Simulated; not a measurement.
## Relativity in ScCu

```
Sc Cu
1.0
     3.24087    0.00000    0.00000
     0.00000    3.24087    0.00000
     0.00000    0.00000    3.24087
Sc Cu
1 1
Direct
  0.50000 0.50000 0.50000
  0.00000 0.00000 0.00000
```

Atoms are numbered in the order listed.

The conventional cell has a = 3.241 Å, b = 3.241 Å, c = 3.241 Å, α = 90.00°, β = 90.00°, γ = 90.00°. Sc (atom 1) is surrounded by 8 Cu at 2.81 Å. Cu (atom 2) is surrounded by 8 Sc at 2.81 Å.

Structure from Materials Project entry mp-1169 (possibly hypothetical), not relaxed further.

One fixed cell is solved with r²SCAN by full-potential LAPW under different relativistic treatments. Pressure is positive in compression.

Sampling and basis: a Γ-centred 13×13×13 k mesh, Fermi–Dirac smearing of 0.05 eV, basis error target 1 meV/atom, no spin polarisation.

(1) One of the runs gave P (GPa) = 1.46, lowest level at Γ above −25 eV, from the valence-band top or, without a gap, the Fermi level (eV) = -7.35. Which setting was it?
A. non-relativistic
B. scalar-relativistic

Results:

(1) A. The full set:
```
            setting  P (GPa)  lowest level at Γ above −25 eV, from the valence-band top or, without a gap, the Fermi level (eV)
scalar-relativistic    -0.29                                                                                              -7.54
   non-relativistic     1.46                                                                                              -7.35
```

Of two timed runs behind this (inputs of 2 atoms), the shorter needed 19 s of wall time and the longer 28 s, on one thread (processor not recorded). The program was a development build.
